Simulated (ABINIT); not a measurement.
# MgTe (P6_3mc) in ABINIT: single point with LDA

Aim: the single point of MgTe with LDA.

All numbers are computed with ABINIT 10.8.3 (patched build); they aren't measurements. Logs are shortened: lines on timing, memory, paths and dates and some standing lists are left out, and cuts for length are marked. The log counts tension as positive stress, the text compression.

### 1 The crystal as given

Symmetry: P6_3mc, No. 186, hexagonal system. The conventional cell has a = 4.520 Å, b = 4.520 Å, c = 7.330 Å, α = 90.00°, β = 90.00°, γ = 120.00°. Te (site symmetry 3m) is surrounded by 4 Mg at 2.74 to 2.82 Å. Mg (site symmetry 3m) is surrounded by 4 Te at 2.74 to 2.82 Å.

### 2 Single point, LDA

Input file run.abi:

```
# Pseudopotentials
pp_dirpath "./"
pseudos "Te.upf, Mg.upf"

# Structure
acell 3*1.0 Angstrom
rprim
     4.5200000000     0.0000000000     0.0000000000
    -2.2600000000     3.9144348251     0.0000000000
     0.0000000000     0.0000000000     7.3300000000
ntypat 2
znucl 52 12
natom 4
typat 1 1 2 2
xcart
     4.2707810421     2.4657365838    12.2587478568
    -0.0000000004     4.9314731683     5.3329016100
     4.2707810421     2.4657365838     6.9258462468
    -0.0000000004     4.9314731683     0.0000000000

# Plane-wave basis
ecut 1142.878222 eV

# k points
kptopt 1
ngkpt 5 5 3
nshiftk 1
shiftk 0.0 0.0 0.0

# Exchange and correlation
ixc 7

# Bands and occupations
nband 32
occopt 3
tsmear 0.05 eV

# SCF cycle
nstep 100
tolvrs 1.0e-10

# Output
iomode 3
prtwf 0
prteig 0
prtebands 0
enunit 1
prtden 1
prtvha 1
prtvclmb 1
prtpot 1
prtelf 1
```

Potentials or basis: PseudoDojo NC SR LDA v0.4.1 standard.

Started as:

```sh
abinit run.abi > log 2>&1
```

run.abo:

```text
.Version 10.8.3 of ABINIT
 Symmetries : space group P6_3 m c (#186); Bravais hP (primitive hexag.)
================================================================================
 Values of the parameters that define the memory need of the present run
     intxc =       0    ionmov =       0      iscf =       7    lmnmax =       6
     lnmax =       6     mgfft =      90  mpssoang =       3    mqgrid =    4042
     natom =       4  nloc_mem =       1    nspden =       1   nspinor =       1
    nsppol =       1      nsym =      12    n1xccc =    2501    ntypat =       2
    occopt =       3   xclevel =       1
       mpw =       11421          nfft =      225000          nkpt =          10
================================================================================
================================================================================

--------------------------------------------------------------------------------
------------- Echo of variables that govern the present computation ------------
--------------------------------------------------------------------------------
 -outvars: echo values of preprocessed input variables --------
            acell      1.8897261259E+00  1.8897261259E+00  1.8897261259E+00 Bohr
              amu      1.27600000E+02  2.43050000E+01
             ecut      4.20000000E+01 Hartree
           enunit           1
              ixc           7
         kptrlatt        5    0    0      0    5    0      0    0    3
          kptrlen      4.15550775E+01
            natom           4
            nband          32
            ngfft          50      50      90
             nkpt          10
            nstep         100
             nsym          12
           ntypat           2
           occopt           3
        prtebands           0
           prteig           0
           prtelf           1
           prtpot           1
         prtvclmb           1
           prtvha           1
            prtwf           0
            rprim      4.5200000000E+00  0.0000000000E+00  0.0000000000E+00
                      -2.2600000000E+00  3.9144348251E+00  0.0000000000E+00
                       0.0000000000E+00  0.0000000000E+00  7.3300000000E+00
          spgroup         186
           tolvrs      1.00000000E-10
           tsmear      1.83746611E-03 Hartree
            typat      1  1  2  2
           xangst      2.2599999992E+00  1.3048116070E+00  6.4870499981E+00
                      -7.5449727402E-10  2.6096232154E+00  2.8220499981E+00
                       2.2599999992E+00  1.3048116070E+00  3.6650000000E+00
                      -7.5449727402E-10  2.6096232154E+00  0.0000000000E+00
            xcart      4.2707810431E+00  2.4657365832E+00  1.2258747861E+01
                      -1.4257932106E-09  4.9314731689E+00  5.3329016100E+00
                       4.2707810431E+00  2.4657365832E+00  6.9258462515E+00
                      -1.4257932106E-09  4.9314731689E+00  0.0000000000E+00
             xred      6.6666666633E-01  3.3333333299E-01  8.8499999974E-01
                       3.3333333300E-01  6.6666666633E-01  3.8499999974E-01
                       6.6666666633E-01  3.3333333299E-01  5.0000000000E-01
                       3.3333333300E-01  6.6666666633E-01  0.0000000000E+00
            znucl       52.00000   12.00000

================================================================================

 chkinp: Checking input parameters for consistency.

================================================================================
== DATASET  1 ==================================================================

--- !DatasetInfo
iteration_state: {dtset: 1, }
dimensions: {natom: 4, nkpt: 10, mband: 32, nsppol: 1, nspinor: 1, nspden: 1, mpw: 11421, }
cutoff_energies: {ecut:  42.0, pawecutdg:  -1.0, }
electrons: {nelect:   5.20000000E+01, charge:   0.00000000E+00, occopt:   3.00000000E+00, tsmear:   1.83746611E-03, }
meta: {optdriver: 0, ionmov: 0, optcell: 0, iscf: 7, paral_kgb: 0, }
...

 Exchange-correlation functional for the present dataset will be:
  LDA: Perdew-Wang 92 LSD fit to Ceperley-Alder data - ixc=7
  J.P.Perdew and Y.Wang, PRB 45, 13244 (1992)

 Real(R)+Recip(G) space primitive vectors, cartesian coordinates (Bohr,Bohr^-1):
 R(1)=  8.5415621  0.0000000  0.0000000  G(1)=  0.1170746  0.0675931  0.0000000
 R(2)= -4.2707810  7.3972098  0.0000000  G(2)=  0.0000000  0.1351861  0.0000000
 R(3)=  0.0000000  0.0000000 13.8516925  G(3)=  0.0000000  0.0000000  0.0721933
 Unit cell volume ucvol=  8.7520155E+02 bohr^3
 Angles (23,13,12)=  9.00000000E+01  9.00000000E+01  1.20000000E+02 degrees

 getcut: wavevector=  0.0000  0.0000  0.0000  ngfft=  50  50  90
[... 57 lines left out ...]
iteration_state: {dtset: 1, }
comment   : Summary of ground state results
lattice_vectors:
- [  8.5415621,   0.0000000,   0.0000000, ]
- [ -4.2707810,   7.3972098,   0.0000000, ]
- [  0.0000000,   0.0000000,  13.8516925, ]
lattice_lengths: [   8.54156,    8.54156,   13.85169, ]
lattice_angles: [ 90.000,  90.000, 120.000, ] # degrees, (23, 13, 12)
lattice_volume:   8.7520155E+02
convergence: {deltae: -1.137E-12, res2:  9.147E-11, residm:  1.116E-06, diffor: null, }
etotal    :  -3.27947174E+02
entropy   :   0.00000000E+00
fermie    :   1.11705907E-01
cartesian_stress_tensor: # hartree/bohr^3
- [ -1.16304927E-05,   0.00000000E+00,   0.00000000E+00, ]
- [  0.00000000E+00,  -1.16304926E-05,   0.00000000E+00, ]
- [  0.00000000E+00,   0.00000000E+00,   3.04385289E-05, ]
pressure_GPa:  -7.0390E-02
xred      :
- [  6.6667E-01,   3.3333E-01,   8.8500E-01, Te]
- [  3.3333E-01,   6.6667E-01,   3.8500E-01, Te]
- [  6.6667E-01,   3.3333E-01,   5.0000E-01, Mg]
- [  3.3333E-01,   6.6667E-01,   0.0000E+00, Mg]
cartesian_forces: # hartree/bohr
- [ -2.36430280E-29,  -1.36503086E-29,  -4.29411884E-03, ]
- [  7.88100934E-30,   4.55010286E-30,  -4.29411884E-03, ]
- [  7.88100934E-30,   4.55010286E-30,   4.29411884E-03, ]
- [  7.88100934E-30,   4.55010286E-30,   4.29411884E-03, ]
force_length_stats: {min:   4.29411884E-03, max:   4.29411884E-03, mean:   4.29411884E-03, }
...

 Integrated electronic density in atomic spheres:
 ------------------------------------------------
 Atom  Sphere_radius  Integrated_density
    1        2.00000         12.02125593
    2        2.00000         12.02125593
    3        2.00000          8.29622230
    4        2.00000          8.29622230
================================================================================

 ----iterations are completed or convergence reached----

 Mean square residual over all n,k,spin=   10.502E-09; max=  11.158E-07
 reduced coordinates (array xred) for    4 atoms
       0.666666666329      0.333333332992      0.884999999739
       0.333333332996      0.666666666325      0.384999999739
       0.666666666329      0.333333332992      0.500000000000
       0.333333332996      0.666666666325      0.000000000000
 rms dE/dt=  3.4341E-02; max dE/dt=  5.9481E-02; dE/dt below (all hartree)
    1       0.000000000000      0.000000000000      0.059480907760
    2       0.000000000000      0.000000000000      0.059480907760
    3       0.000000000000      0.000000000000     -0.059480719810
    4       0.000000000000      0.000000000000     -0.059480719810

 cartesian coordinates (angstrom) at end:
    1      2.25999999924550     1.30481160702924     6.48704999808541
    2     -0.00000000075450     2.60962321539591     2.82204999808541
    3      2.25999999924550     1.30481160702924     3.66500000000000
    4     -0.00000000075450     2.60962321539591     0.00000000000000

 cartesian forces (hartree/bohr) at end:
    1     -0.00000000000000    -0.00000000000000    -0.00429411884306
    2      0.00000000000000     0.00000000000000    -0.00429411884306
    3      0.00000000000000     0.00000000000000     0.00429411884306
    4      0.00000000000000     0.00000000000000     0.00429411884306
 frms,max,avg= 2.4792107E-03 4.2941188E-03   0.000E+00  0.000E+00 -6.784E-09 h/b

 cartesian forces (eV/Angstrom) at end:
    1     -0.00000000000000    -0.00000000000000    -0.22081246904887
    2      0.00000000000000     0.00000000000000    -0.22081246904887
    3      0.00000000000000     0.00000000000000     0.22081246904887
    4      0.00000000000000     0.00000000000000     0.22081246904887
 frms,max,avg= 1.2748614E-01 2.2081247E-01   0.000E+00  0.000E+00 -3.489E-07 e/A
 length scales=  1.889726125908  1.889726125908  1.889726125908 bohr
              =  1.000000000000  1.000000000000  1.000000000000 angstroms
 Fermi (or HOMO) energy (eV) =   3.03967   Average Vxc (eV)=  -8.72732
 Eigenvalues (   eV  ) for nkpt=  10  k points:
 kpt#   1, nband= 32, wtk=  0.01333, kpt=  0.0000  0.0000  0.0000 (reduced coord)
 -72.61543  -72.61542  -40.04613  -40.04593  -40.04038  -40.04038  -40.04036  -40.04036
 -33.33882  -33.33882  -33.33882  -33.33882  -33.32976  -33.32953  -33.32457  -33.32457
 -33.32399  -33.32399   -8.67657   -8.03098   -1.56746    1.22290    1.22290    1.72608
   1.72608    1.87685    4.18621    4.63389    7.02669    7.02669    7.44501    8.01429
 prteigrs : prtvol=0 or 1, do not print more k-points.

--- !EnergyTerms
iteration_state     : {dtset: 1, }
comment             : Components of total free energy in Hartree
kinetic             :  1.81039712428912E+02
hartree             :  1.09312468341774E+02
xc                  : -6.39389438986343E+01
Ewald energy        : -1.56475161684307E+02
psp_core            :  5.39375710634366E+00
local_psp           : -3.09372951321118E+02
non_local_psp       : -9.39060553596625E+01
internal            : -3.27947174386693E+02
'-kT*entropy'       : -2.40198574326005E-13
total_energy        : -3.27947174386693E+02
total_energy_eV     : -8.92389723051439E+03
band_energy         : -5.39391087156036E+01
...

 Cartesian components of stress tensor (hartree/bohr^3)
  sigma(1 1)= -1.16304927E-05  sigma(3 2)=  0.00000000E+00
  sigma(2 2)= -1.16304926E-05  sigma(3 1)=  0.00000000E+00
  sigma(3 3)=  3.04385289E-05  sigma(2 1)=  0.00000000E+00

-Cartesian components of stress tensor (GPa)         [Pressure= -7.0390E-02 GPa]
- sigma(1 1)= -3.42180908E-01  sigma(3 2)=  0.00000000E+00
- sigma(2 2)= -3.42180907E-01  sigma(3 1)=  0.00000000E+00
- sigma(3 3)=  8.95532437E-01  sigma(2 1)=  0.00000000E+00

== END DATASET(S) ==============================================================
================================================================================

 -outvars: echo values of variables after computation  --------
            acell      1.8897261259E+00  1.8897261259E+00  1.8897261259E+00 Bohr
           etotal     -3.2794717439E+02
            fcart     -2.3643028012E-29 -1.3650308587E-29 -4.2941188431E-03
                       7.8810093372E-30  4.5501028623E-30 -4.2941188431E-03
                       7.8810093372E-30  4.5501028623E-30  4.2941188431E-03
                       7.8810093372E-30  4.5501028623E-30  4.2941188431E-03
            rprim      4.5200000000E+00  0.0000000000E+00  0.0000000000E+00
                      -2.2600000000E+00  3.9144348251E+00  0.0000000000E+00
                       0.0000000000E+00  0.0000000000E+00  7.3300000000E+00
           strten     -1.1630492659E-05 -1.1630492641E-05  3.0438528857E-05
                       0.0000000000E+00  0.0000000000E+00  0.0000000000E+00
           xangst      2.2599999992E+00  1.3048116070E+00  6.4870499981E+00
                      -7.5449727402E-10  2.6096232154E+00  2.8220499981E+00
                       2.2599999992E+00  1.3048116070E+00  3.6650000000E+00
                      -7.5449727402E-10  2.6096232154E+00  0.0000000000E+00
             xred      6.6666666633E-01  3.3333333299E-01  8.8499999974E-01
                       3.3333333300E-01  6.6666666633E-01  3.8499999974E-01
                       6.6666666633E-01  3.3333333299E-01  5.0000000000E-01
                       3.3333333300E-01  6.6666666633E-01  0.0000000000E+00
 Calculation completed.
```

It took 2.5 min on 1 thread of Arm Neoverse V1, shared host; peak memory 0.16 GiB.

What came out:

- Free energy: -8923.8972 eV
- Pressure: -0.1 GPa
- Largest force: 0.221 eV/Å
- Band gap on the k mesh: 2.31 eV, direct
- Valence electrons inside the program's atomic spheres: Te 12.02; Mg 8.30

Forces in eV/Å, atoms in the order of the input:
```
Te   0.000  0.000 -0.221
Te   0.000  0.000 -0.221
Mg   0.000  0.000  0.221
Mg   0.000  0.000  0.221
```

Caveat: spin-orbit coupling is left out, which moves the levels of the heavy elements.
